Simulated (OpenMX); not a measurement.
# CrSBr under changes of volume

One of the cells (23.554 Å³/atom); the others are scaled copies at fixed shape and fractional positions:

```
CELL_PARAMETERS angstrom
3.54046 0.00000 0.00000
0.00000 4.75547 0.00000
0.00000 0.00000 8.39404
ATOMIC_POSITIONS crystal
Br 0.50000 0.50000 0.33404
Br 0.00000 0.00000 0.66596
Cr 0.00000 0.50000 0.12126
Cr 0.50000 0.00000 0.87874
S 0.00000 0.00000 0.07050
S 0.50000 0.50000 0.92950
```

The cell is a database's computed one.

* Program: OpenMX 3.8.5
* Functional: PBE
* Potentials or basis: OpenMX 2013 PBE set, Br7.0-s3p2d1, Cr6.0-s2p2d1, S7.0-s2p2d1, fixed grid of 42 × 56 × 100 points
* k mesh: 9 × 7 × 3
* Occupations: fermi-dirac, width 0.05 eV
* Spin: collinear spin, ferromagnetic start
* Starting moments: [0.0, 0.0, 3.0, 3.0, 0.0, 0.0] μB

| volume (Å³/atom) | energy over the lowest point (meV/atom) | gap on the mesh (eV) | largest force (eV/Å) |
| --- | --- | --- | --- |
| 22.141 | 25.26 | 0.28 | 0.743 |
| 22.612 | 11.85 | 0.25 | 0.528 |
| 23.083 | 3.61 | 0.22 | 0.330 |
| 23.554 | 0.00 | 0.20 | 0.148 |
| 24.026 | 0.45 | 0.17 | 0.160 |
| 24.497 | ? | ? | ? |
| 24.968 | 12.01 | 0.12 | 0.346 |

Problem. What does the run at 24.497 Å³/atom give?

Solution. Energy over the lowest point 4.57 meV/atom; gap on the mesh 0.15 eV; largest force 0.246 eV/Å.

Worked out: A Birch-Murnaghan fit of order 3 (a polynomial in V^(-2/3)) to the other rows has its minimum at 23.73 Å³/atom with B0 = V·E''(V) = 67 GPa and B' = 4.8 at fixed shape and positions, which overstates the stiffness. It gives 4.60 meV/atom at 24.497 Å³/atom, against the run's 4.57. A straight line through the other rows of the gap, of slope -1.32 eV per unit of ln V (its deformation potential), gives 0.15 eV, against the run's 0.15.

Energies are extrapolated to zero smearing.

Caveats: the transition metal has a single d function, too few for pressures, volumes and moments; an odd mesh through Γ misses points on the zone boundary, where band edges often lie; the basis of atomic orbitals isn't converged, which shifts pressures, moduli and gaps; only a ferromagnetic start was run, and an antiferromagnetic order may lie lower in energy. Spin-orbit coupling on Br is left out.

Cost: 7 timed runs behind this (PBE single point; inputs of 6 atoms) took 3.1 to 3.5 min of wall time each (median 3.2 min), on one thread of Arm Neoverse V2. Launch command: `openmx CrSBr.dat -nt 1 > CrSBr.std`. The hosts were shared, so the times are rough.
